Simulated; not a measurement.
**Clamped-ion strain scan in NaHF2**

Method: DFT PBEsol, scalar-relativistic, plane waves, PAW. The runs took a 420 eV cutoff, a Γ-centred 12×12×12 mesh and Gaussian smearing (0.05 eV). No spin polarisation. Energies are free energies at this smearing, counted from the undisturbed cell; pressure is positive in compression.

The undisturbed cell (as given, not relaxed at this level; it stands at -4.0 GPa, and it needn't be the usual structure):

```
Na H F
1.0
     1.72845    0.99792    4.63887
    -1.72845    0.99792    4.63887
     0.00000   -1.99584    4.63887
Na H F
1 1 2
Direct
  0.00000 0.00000 0.00000
  0.50000 0.50000 0.50000
  0.41000 0.41000 0.41000
  0.59000 0.59000 0.59000
```

The cell is strained by ε times the Voigt pattern (0, 0, 0, 1, 0, 0) (xx, yy, zz, yz, xz, xy; engineering shear) with fractional coordinates fixed.

```
      ε  ΔE (meV/atom) stress summed along the pattern (GPa, tension positive) pressure (GPa) gap on the mesh (eV)
-0.0400            1.6                                                    -1.19            -4.0                  6.60
-0.0300            0.9                                                    -0.89            -4.0                  6.61
-0.0200            0.4                                                    -0.59            -4.0                  6.62
-0.0100            0.1                                                    -0.29            -4.0                  6.62
 0.0000            0.0                                                     0.00            -4.0                  6.63
 0.0100            0.1                                                     0.29            -4.0                  6.62
 0.0200            0.4                                                     0.58            -4.0                  6.62
 0.0300            0.9                                                     0.86            -4.0                  6.61
 0.0350            1.2                                                     1.00            -4.0                  6.61
 0.0400            1.5                                                     1.14            -4.0                  6.60
```

Run times: 10 of the runs behind this (PBEsol single point; inputs of 4 atoms) took 6 to 20 s of wall time each (median 14 s), on one thread of Arm Neoverse V1. Launch command: `dft run input.yaml --threads 1 --pin off --max-ram 2560MiB --backend cpu --events-out ev --progress --plain --runs-dir out`. The hosts were shared, and the program was a development build.
